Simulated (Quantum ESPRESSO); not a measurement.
# TlBiTe2: equation of state with PBEsol

Crystal: TlBiTe2.

```
CELL_PARAMETERS angstrom
2.26333 1.30673 7.70588
-2.26333 1.30673 7.70588
0.00000 -2.61347 7.70588
ATOMIC_POSITIONS crystal
Bi 0.50000 0.50000 0.50000
Tl 0.00000 0.00000 0.00000
Te 0.25000 0.25000 0.25000
Te 0.75000 0.75000 0.75000
```

```yaml
Program: Quantum ESPRESSO 7.5
Task: equation of state
Functional: PBEsol
Potentials_or_basis: PseudoDojo 0.4.1 SR PBEsol standard
Cutoff: 1088 eV
Density_cutoff: 4354 eV
k_mesh: 7 × 7 × 7
Occupations: fermi-dirac, width 0.05 eV
Spin: no spin polarisation
```

```yaml
Equilibrium_volume: 32.79 Å³/atom
Bulk_modulus_at_fixed_shape_and_positions: 45 GPa
Pressure_derivative_of_the_bulk_modulus: 4.7
```

Energy against volume, from the lowest point:
```csv
volume (Å³/atom),energy (meV/atom)
32.135,1.94
32.819,0.00
33.502,2.09
34.186,7.76
34.870,16.60
35.553,28.27
36.237,42.44
```

All runs of the series together: 51 min on 2 threads of Arm Neoverse V2, on a shared host.

Caveat: the cell was scaled at fixed shape and fractional positions, which overstates the stiffness of a crystal with free parameters, most of all of layers and chains.
